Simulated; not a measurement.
# MnIr: energy and pressure over a range of volumes

The task here is to estimate one member of a computed series from the others.

Program: an electronic-structure code. Level of theory: DFT PBE, scalar-relativistic. These are calculated values, not measurements.

1 further run of the same task is left out (it didn't finish). Runs told in other sessions of the task aren't counted.

## The structure to begin with

Symmetry: P4/mmm, No. 123, tetragonal system. Conventional cell: a = 2.726 Å, b = 2.726 Å, c = 3.643 Å, α = 90.00°, β = 90.00°, γ = 90.00°. Mn (site symmetry 4/mmm) has 8 Ir at 2.65 Å and 4 Mn at 2.73 Å in its first shell of neighbours. Ir (site symmetry 4/mmm) has 8 Mn at 2.65 Å and 4 Ir at 2.73 Å in its first shell of neighbours.

Structure file:

```cif
data_structure
_symmetry_space_group_name_H-M 'P 1'
_symmetry_Int_Tables_number 1
_cell_length_a 2.7259
_cell_length_b 2.7259
_cell_length_c 3.6430
_cell_angle_alpha 90.000
_cell_angle_beta 90.000
_cell_angle_gamma 90.000
_cell_volume 27.07
loop_
_atom_site_label
_atom_site_type_symbol
_atom_site_fract_x
_atom_site_fract_y
_atom_site_fract_z
_atom_site_occupancy
Mn1 Mn 0.50000 0.50000 0.50000 1
Ir1 Ir 0.00000 0.00000 0.00000 1
```

The geometry is a database entry used as it stands. It may stem from high pressure or temperature, or be incomplete, so it serves as a test cell.

Atoms are numbered in the order of the input: Mn1, Ir2.

Set-up of the first run:

The input, input.yaml:

```yaml
crystal:
  lattice:
    - [2.6707238486, 0.0, 0.0]
    - [0.0, 2.6707238486, 0.0]
    - [0.0, 0.0, 3.5692648181]
  atoms:
    - { symbol: Mn, position: [0.5, 0.5, 0.5], spin: 4.0 }
    - { symbol: Ir, position: [0.0, 0.0, 0.0] }
magnetization:
  spin_polarized: true
kpoints:
  mp_grid: { grid: [13, 13, 10] }
scf:
  occupations: { method: fermi_dirac, width: 0.05 }
hamiltonian:
  xc: pbe
  pseudopotentials: { kind: all_electron, lapw: { basis_error: 0.00025 } }
output:
  forces: true
  stress: true
  eigenvalues: true
```

Launch:

```sh
> dft run input.yaml --threads 1 --pin off --max-ram 3072MiB --backend cpu --events-out ev --progress --plain --runs-dir out
```

Among the steps run: Volume × 0.9405, LAPW; Volume × 0.9405, PAW; Volume × 0.9405, crystal datasets; Volume × 0.98, LAPW; Volume × 0.98, PAW; Volume × 1.02, LAPW; Volume × 1.02, PAW; Volume × 1.06, LAPW; Volume × 1.06, PAW; Volume × 1.06, crystal datasets.

One of the session's tables, all rows but one given; the rest of the session is left out.

It belongs to the step «The equation of state». 

| method | volume (Å³/atom) | moment Mn1 (μB) | moment Ir2 (μB) |
| --- | --- | --- | --- |
| LAPW | 12.729 | 1.39 | -0.12 |
| LAPW | 13.264 | 1.56 | -0.15 |
| LAPW | 13.535 | 1.72 | -0.16 |
| LAPW | 13.805 | 2.81 | -0.14 |
| LAPW | 14.347 | 3.04 | -0.15 |
| PAW | 12.729 | 1.37 | -0.11 |
| PAW | 13.264 | 1.54 | -0.13 |
| PAW | 13.535 | 1.70 | -0.14 |
| PAW | 13.805 | 2.76 | -0.12 |
| PAW | 14.347 | ? | ? |
| crystal datasets | 12.729 | 1.37 | -0.11 |
| crystal datasets | 13.535 | 1.70 | -0.14 |
| crystal datasets | 14.347 | 3.00 | -0.12 |

Estimate the missing values for PAW, 14.347.

The run gave: moment Mn1 (μB): 3.00; moment Ir2 (μB): -0.13.

Limits of these values: Other magnetic orders may lie lower; this is the state that the run reached. Warnings in the runs' records: gradients without spin orbit, crystal datasets made.

Run times: 13 timed runs behind this (inputs of 2 atoms) took 21 s to 4.8 min of wall time each (median 1.9 min), on one thread of Arm Neoverse V1. The hosts were shared, so the times are rough. The program was a development build.
